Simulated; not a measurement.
# AlTlF4: one candidate structure, part 4 of 4

Where does AlTlF4 go from the start given, structure reported for this formula (I4/mcm, No. 140)?

DFT PBE, scalar-relativistic, plane waves, PAW. The steps go on from the part before.

## 5. Changed: occupations.method tetrahedron_uncorrected, preconditioner kerker, width left out

Contents of input.yaml:

```yaml
crystal:
  lattice:
    - [-2.60076439, 2.60076439, 6.5023852663]
    - [2.60076439, -2.60076439, 6.5023852663]
    - [2.60076439, 2.60076439, -6.5023852663]
  atoms:
    - { symbol: Al, position: [0.0, 0.0, 0.0] }
    - { symbol: Al, position: [0.5, 0.5, 0.0] }
    - { symbol: Tl, position: [0.75, 0.25, 0.5] }
    - { symbol: Tl, position: [0.25, 0.75, 0.5] }
    - { symbol: F, position: [0.2153431325, 0.2846568675, 0.5] }
    - { symbol: F, position: [0.2846568675, 0.7846568675, 0.069313735] }
    - { symbol: F, position: [0.7846568675, 0.7153431325, 0.5] }
    - { symbol: F, position: [0.7153431325, 0.2153431325, 0.930686265] }
    - { symbol: F, position: [0.137887832, 0.137887832, 0.0] }
    - { symbol: F, position: [0.362112168, 0.362112168, 0.0] }
    - { symbol: F, position: [0.862112168, 0.862112168, 0.0] }
    - { symbol: F, position: [0.637887832, 0.637887832, 0.0] }
basis:
  ecutwfc: 420
kpoints:
  mp_grid: { grid: [6, 6, 6] }
hamiltonian:
  xc: pbe
scf:
  occupations: { method: tetrahedron_uncorrected }
  mixing: { preconditioner: kerker }
output:
  forces: true
  eigenvalues: true
  stress: true
```

Run with:

```console
$ dft run input.yaml --threads 1 --pin off --max-ram 2560MiB --backend cpu --events-out ev --progress --plain --runs-dir out
```

What it wrote:

```text
Warning: RAYON_NUM_THREADS=1 ignored (pool sized by the plan → 1); use --threads N
basis.fft_grid_basis auto: the FFT boxes are laid along the combinations [[1, 0, 1], [0, 1, 1], [0, 0, 1]] of the cell's own vectors, 5.202, 5.202 and 7.471 Å long. The dense box has 36×36×50 points. Along the cell's own vectors, as sized, it would have 50×50×50, 1.93 times as many. Of the 16 symmetry operations that the crystal satisfies within crystal.symmetry.tolerance (time reversal apart; of a slab, those that keep its plane) the dense box along the cell's own vectors carries 16, and the one as laid loses 12 of those. basis.fft_grid_basis: typed keeps the cell's own vectors: state it where this run's energies or levels are differenced outside the engine with another run's, or held beside a run that keeps those vectors.
Engine: dft, aarch64-unknown-linux-gnu
Pseudopotentials: kind: paw
Pseudopotential: Al, paw, valence charge 3, recommended cutoff 420 eV (normal), Al.paw
Pseudopotential: Tl, paw, valence charge 13, recommended cutoff 420 eV (normal), Tl.paw
Pseudopotential: F, paw, valence charge 7, recommended cutoff 420 eV (normal), F.paw
Functional definition: PBE
  parameter kappa = 0.804
  parameter beta = 0.06672455060314922
  exchange = pbe_x(kappa = kappa, mu = beta*pi^2/3)
  correlation = pbe_c(beta = beta)
Crystal: 12 atoms, lattice volume = 175.928 Å³
Basis set: ecut = 420 eV, 3493 PW (Γ), FFT grids on a1+a3, a2+a3, a3, exchange–correlation on 72×72×100 points (8 copies of the dense FFT grid, shifted against one another)
Bands: 56, of which v1, the nominal top of the filled ones, is band 44 counted from 1 (43 counted from 0)
Symmetry: 16 space group operations
Space group: I4/mcm (ITA 140), of the structure as read, at distance tolerance 5.6e-5 Å
k-points: 30 of 216
Non-local potential: Al, projectors of the file, l = 0: 2, l = 1: 2, l = 2: 1
Non-local potential: Tl, projectors of the file, l = 0: 2, l = 1: 2, l = 2: 2, l = 3: 1
Non-local potential: F, projectors of the file, l = 0: 2, l = 1: 2, l = 2: 1
PAW form: soft (Blöchl's): semilocal exchange-correlation on the pseudo side does not see the compensation charge
PAW one-centre angular grid: Al, 110 points (default); XC on 64 Gauss nodes
PAW one-centre angular grid: Tl, 590 points (default); XC on 64 Gauss nodes
PAW one-centre angular grid: F, 110 points (default); XC on 64 Gauss nodes
Initial density: superposition of atomic densities (neutral atoms: chi_scale 0, normalization atom), corrected by the library's trained network
Initial wavefunctions: pseudopotential atomic-orbital guess
Functional: x = pbe(κ = 0.804, μ = 0.2195149727645171), c = pbe(β = 0.06672455060314922)
SCF iter   1: F=—  HF=-30443.750741 eV  |F-HF|=—  |Δ(HF+E_count)|=         —  Δρ=7.44e-4  dr2=4.32e-4  ethr=1.77e-3  ⟨swp⟩=6.5  Hψ=6618  notcnv=0  defer=21
SCF iter   2: F=—  HF=-30443.753311 eV  |F-HF|=—  |Δ(HF+E_count)|=   2.57e-3  Δρ=4.25e-4  dr2=1.87e-4  ethr=4.90e-7  ⟨swp⟩=3.0  Hψ=4066  notcnv=0  defer=186
SCF iter   3: F=—  HF=-30443.753853 eV  |F-HF|=—  |Δ(HF+E_count)|=   5.42e-4  Δρ=2.49e-4  dr2=6.58e-5  ethr=2.13e-7  ⟨swp⟩=2.0  Hψ=2989  notcnv=0  defer=186
SCF iter   4: F=—  HF=-30443.754209 eV  |F-HF|=—  |Δ(HF+E_count)|=   3.56e-4  Δρ=7.74e-5  dr2=2.01e-5  ethr=7.48e-8  ⟨swp⟩=2.0  Hψ=2970  notcnv=0  defer=186
SCF iter   5: F=—  HF=-30443.754210 eV  |F-HF|=—  |Δ(HF+E_count)|=   9.93e-7  Δρ=3.20e-5  dr2=7.98e-6  ethr=2.28e-8  ⟨swp⟩=2.3  Hψ=2300  notcnv=0  defer=186
SCF iter   6: F=—  HF=-30443.754209 eV  |F-HF|=—  |Δ(HF+E_count)|=   1.19e-6  Δρ=2.57e-5  dr2=2.73e-6  ethr=9.07e-9  ⟨swp⟩=3.0  Hψ=2468  notcnv=0  defer=186
SCF iter   7: F=—  HF=-30443.754208 eV  |F-HF|=—  |Δ(HF+E_count)|=   8.54e-7  Δρ=2.08e-5  dr2=9.14e-7  ethr=3.11e-9  ⟨swp⟩=2.8  Hψ=2911  notcnv=0  defer=186
SCF iter   8: F=—  HF=-30443.754208 eV  |F-HF|=—  |Δ(HF+E_count)|=   3.29e-7  Δρ=7.70e-6  dr2=1.28e-7  ethr=1.04e-9  ⟨swp⟩=3.0  Hψ=2944  notcnv=0  defer=186
SCF iter   9: F=-30443.754208 eV  HF=-30443.754208 eV  |F-HF|=5.42e-10  |Δ(HF+E_count)|=   3.88e-9  Δρ=1.48e-6  dr2=6.87e-9  ethr=1.14e-10  ⟨swp⟩=8.3  Hψ=6767  notcnv=0
SCF 1 converged in 9 iterations: F = -30443.754208 eV  dr2 = 6.87e-9
SCF converged after 9 iterations
Free energy (F): -30443.754208 eV
Harris-Foulkes:  -30443.754208 eV  (|F-HF|=5.42e-10)
Internal energy: -30443.754208 eV  (E = F + TS)
E sigma→0 (E₀):  -30443.754208 eV
Fermi energy:    3.217610 eV
--- Per-component energies (eV) ---
  E_band       = -366.352204
  E_kinetic    = 2373.430151
  E_local      = -6759.605799  (includes V_loc(G=0)·N_el)
  E_nonlocal   = 1240.741726
  E_hartree    = 2509.138853
  E_xc         = -1183.292266
  E_vxc        = -1164.602547  (∫ρ·V_xc dr)
  E_paw        = -22863.321305  (= ΣΔE_a)
  E_vpaw       = -1074.609573  (= ΣTr[D̂ρ^β])
  E_aug_tail   = 0.016893  (compensation charges beyond the density's cutoff)
  E_ewald      = -5760.862460
  E_smearing   = -0.000000  (= −TS)
  E_closure    = 0.000000  (closes the sum)
  Σ components = -30443.754208   (vs F -30443.754208, Δ=0.00e0)
--- Forces (eV/Å), atoms counted from 1 ---
  atom   1  Al    -0.00000000    -0.00000000     0.00000000
  atom   2  Al    -0.00000000     0.00000000     0.00000000
  atom   3  Tl    -0.00000000    -0.00000000     0.00000000
  atom   4  Tl    -0.00000000     0.00000000     0.00000000
  atom   5  F     -0.00005880     0.00005880    -0.00000000
  atom   6  F     -0.00005880    -0.00005880     0.00000000
  atom   7  F      0.00005880    -0.00005880     0.00000000
  atom   8  F      0.00005880     0.00005880     0.00000000
  atom   9  F      0.00000000    -0.00000000    -0.00012686
  atom  10  F      0.00000000     0.00000000     0.00012686
  atom  11  F     -0.00000000    -0.00000000     0.00012686
  atom  12  F      0.00000000     0.00000000    -0.00012686
  max |Σ_I F_I| component: 6.51e-19 eV/Å
--- Stress (GPa, compression-positive) ---
       -0.029626       0.000000       0.000000
        0.000000      -0.029626      -0.000000
        0.000000      -0.000000      -0.002575
  P = ⅓ Tr σ = -0.0206 GPa (-0.206 kbar)
--- Band table (eV; the first three rows and the last of 30) ---
  k-point 0: bands = ["-19.1144", "-18.4164", "-18.4164", "-18.0712", "-17.5004", "-17.4930", "-17.4701", "-17.4036", "-5.4306", "-5.2952", "-5.2891", "-5.2501", "-5.2501", "-5.1445", "-5.1445", "-5.1185", "-5.0836", "-5.0091", "-3.6655", "-2.0554", "-2.0554", "-1.2998", "-0.8357", "-0.6447", "-0.3095", "-0.3095", "-0.2228", "0.0659", "1.0649", "1.0700", "1.1487", "1.1931", "1.1931", "1.4145", "1.4145", "1.4210", "1.4826", "1.4826", "1.6200", "1.6200", "1.8554", "1.9438", "1.9438", "2.3283", "8.6429", "8.6429", "8.7043", "10.2337", "11.1755", "12.9849", "12.9849", "15.0703", "15.0703", "15.0737", "15.4674", "15.7878"]
  k-point 1: bands = ["-19.0371", "-18.4741", "-18.4268", "-18.1216", "-17.4988", "-17.4643", "-17.4613", "-17.4119", "-5.3922", "-5.2663", "-5.2607", "-5.2423", "-5.2186", "-5.1623", "-5.1468", "-5.1386", "-5.1119", "-5.0594", "-3.4553", "-2.2610", "-1.9730", "-0.9359", "-0.6390", "-0.5943", "-0.5013", "-0.4833", "-0.2617", "0.0818", "0.5060", "0.6763", "0.9883", "1.0684", "1.1801", "1.3203", "1.3470", "1.4878", "1.4950", "1.5217", "1.6605", "1.7478", "1.8774", "1.9560", "2.1765", "2.7706", "8.3478", "9.0036", "9.4961", "10.1658", "10.6827", "11.9415", "13.0861", "14.3963", "15.0188", "15.5852", "16.0796", "16.5444"]
  k-point 2: bands = ["-18.8322", "-18.5766", "-18.4472", "-18.2770", "-17.5104", "-17.4527", "-17.4252", "-17.3958", "-5.3532", "-5.2695", "-5.2245", "-5.2187", "-5.1972", "-5.1673", "-5.1574", "-5.1541", "-5.1267", "-5.0949", "-2.8977", "-2.4349", "-1.7885", "-1.1191", "-0.8454", "-0.4665", "-0.4409", "-0.4392", "-0.2028", "-0.0104", "0.1518", "0.5528", "0.8086", "0.9398", "0.9550", "1.1131", "1.2349", "1.3990", "1.4488", "1.4911", "1.7101", "1.7416", "1.8059", "2.0658", "2.7796", "3.1129", "7.8551", "8.4870", "9.7113", "10.0407", "11.6485", "12.8008", "13.2932", "13.6404", "15.1001", "15.7896", "15.9877", "16.4630"]
  k-point 29: bands = ["-19.1083", "-18.4164", "-18.4164", "-18.0711", "-17.5710", "-17.5504", "-17.4206", "-17.3296", "-5.4310", "-5.3048", "-5.3003", "-5.2558", "-5.2558", "-5.1460", "-5.1460", "-5.1209", "-5.0836", "-5.0091", "-3.6899", "-2.0439", "-2.0439", "-1.2411", "-0.8464", "-0.3562", "-0.2225", "-0.0981", "-0.0981", "0.1511", "0.5465", "0.6156", "0.8131", "0.8131", "1.0921", "1.2831", "1.2831", "1.3197", "1.3197", "1.8239", "1.8239", "1.8578", "2.2082", "2.2082", "2.2640", "2.3642", "7.7635", "8.6356", "8.6356", "9.9914", "12.3918", "12.9789", "12.9789", "15.1742", "15.1742", "15.2195", "15.7254", "16.0131"]
```

It took 18 s on 1 thread of Arm Neoverse V2, shared host; peak memory 0.48 GiB.

| run | ending | energy change | pressure (GPa) | gap (eV) | force (eV/Å) | cycles | time |
| --- | --- | --- | --- | --- | --- | --- | --- |
| step 4 | converged | 0 | 0.0 | 4.25 | 0.00 | - | 2.1 min |
| variant | converged | 0.0 meV/atom (σ→0) | 0.0 | 4.25 | 0.00 | 9 | 18 s |

The changed input (smearing and mixing) leaves the energy the same to the digits printed.

## 6. Results

This closing draws on all 4 parts. Changes of volume or cell count from the first structure of part 1.

Formation energies count from the elements, computed with the same settings in runs not shown here.

| quantity | value |
| --- | --- |
| cell (conventional) | a = 5.202 Å, b = 5.202 Å, c = 13.005 Å, α = 90.00°, β = 90.00°, γ = 90.00° |
| space group | I4/mcm (No. 140) |
| volume | 14.66 Å³/atom |
| gap on the mesh | 4.25 eV |
| formation energy from the elements | -2.975 eV/atom |

What this shows: The space group stayed I4/mcm, and from the first guess the volume went from 14.11 to 14.66 Å³/atom. With -2.97 eV/atom it lies under the elements, which doesn't yet make it stable against other compounds of them. These runs have no spin-orbit coupling; with Tl it would split and shift bands.

These are semilocal Kohn-Sham gaps, which aren't the measured quantity. Such gaps usually fall short of the measured ones; spin-orbit coupling, left out here, narrows gaps with Tl, so the two errors partly cancel. The cell is layered and no dispersion term is used, so the spacing and stiffness across the layers are uncertain.
